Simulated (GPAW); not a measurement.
## PrTe in GPAW: convergence with convergence criteria

Crystal: PrTe.

```xyz
2
Lattice="0.0000 3.1586 3.1586 3.1586 0.0000 3.1586 3.1586 3.1586 0.0000" Properties=species:S:1:pos:R:3 pbc="T T T"
Pr    0.0000    0.0000    0.0000
Te    3.1586    3.1586    3.1586
```

```yaml
Program: GPAW 26.7.0
Task: convergence study
Functional: LDA
Potentials_or_basis: the program's PAW data sets (release 1.2.1) made for this functional
Cutoff: 800 eV
Basis: pw
k_mesh: 6 × 6 × 6
Occupations: fermi-dirac, width 0.05 eV
Spin: collinear spin, ferromagnetic start
Starting_moments: "[2.0, 0.0] μB"
```

These are the settings of the first run; the series varies convergence criteria, with any setting tied to it.

Hardware: 1 thread of Arm Neoverse V2 (shared host).

| convergence criteria | energy less the tightest run, at zero smearing (meV/atom) | pressure (GPa) | SCF cycles | CPU time (s) | peak memory (GiB) |
| --- | --- | --- | --- | --- | --- |
| density=0.001 energy=0.01 eigenstates=0.0001 | -0.01 | -2.35 | 12 | 48 | 0.25 |
| default | 0.00 | -2.41 | 14 | 57 | 0.25 |
| density=1e-05 energy=1e-05 | 0.00 | -2.41 | 16 | 61 | 0.25 |
| density=1e-05 forces=0.0001 | 0.00 | -2.41 | 17 | 63 | 0.25 |
| density=1e-06 energy=1e-06 eigenstates=1e-10 | 0.00 | -2.41 | 17 | 66 | 0.25 |

Against the tightest run, the energy stays within 1 meV/atom from density=0.001 energy=0.01 eigenstates=0.0001 on; the pressure stays within 0.1 GPa from density=0.001 energy=0.01 eigenstates=0.0001 on. The tightest run that finished is the yardstick and may itself not be fully converged.

Caveat, for the tightest run too: one-centre terms of the f shell are cut off; the magnetic or orbital state may not be the lowest. The state reached can hang on the start; a lower one may exist.
